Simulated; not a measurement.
**Stress against strain in AgI**

```xyz
2
Lattice="0.0000 3.0335 3.0335 3.0335 0.0000 3.0335 3.0335 3.0335 0.0000" Properties=species:S:1:pos:R:3 pbc="T T T"
Ag    0.0000    0.0000    0.0000
I     3.0335    3.0335    3.0335
```

Atoms are numbered in the order listed.

The cell is COD entry 1509386, as deposited and not checked against the literature; nothing was relaxed.

Spin–orbit coupling is left out, though it moves levels of the heavy atoms by tenths of an eV or more.

Computed with DFT, PBEsol, all-electron LAPW, scalar-relativistic.

Numerical set-up: a Γ-centred 8×8×8 k mesh, Fermi–Dirac smearing of 0.02 eV, basis error target 0.25 meV/atom, no spin polarisation.

The strain is applied along the Cartesian axes of the cell as listed (the other components stay zero). Fractional coordinates are held (clamped ions).

σ is the change of stress from the unstrained cell, whose pressure is -1.70 GPa (positive in compression); in σ tension is positive, so slopes are stress–strain coefficients at that pressure.

Only quantities that a quadratic follows smoothly over the whole series are listed; rougher ones are left out.

```csv
εzz,σzz (GPa),σxx (GPa)
-0.0300,-2.13,-0.95
-0.0100,-0.60,-0.30
0.0000,0.00,0.00
0.0100,0.51,0.27
0.0200,0.94,0.53
0.0300,1.29,0.77
```

(1) Fit the series and read off the stiffness at zero strain.

(2) One run, at εzz = -0.0200, is withheld. Predict its row.

## Answers

(1) Least-squares fits y = p0 + p1 x + p2 x² to the rows give σzz (GPa): p1 = 56.8, p2 = -470; σxx (GPa): p1 = 28.6, p2 = -96. So C11 = 57 GPa and C12 = 29 GPa, which gives B = (C11 + 2 C12)/3 = 38 GPa.

(2) The fits give -1.32, -0.61; the run gave -1.31, -0.61.

Time and hardware: 7 timed runs behind this (inputs of 2 atoms) needed 12 to 21 s of wall time each (median 18 s), on one thread of Arm Neoverse V2 or Intel Xeon 6975P-C (Granite Rapids). Launch command: `dft run input.yaml --threads 1 --pin off --max-ram 3072MiB --backend cpu --events-out ev --progress --plain --runs-dir out`. The hosts were shared, and the program was a development build.
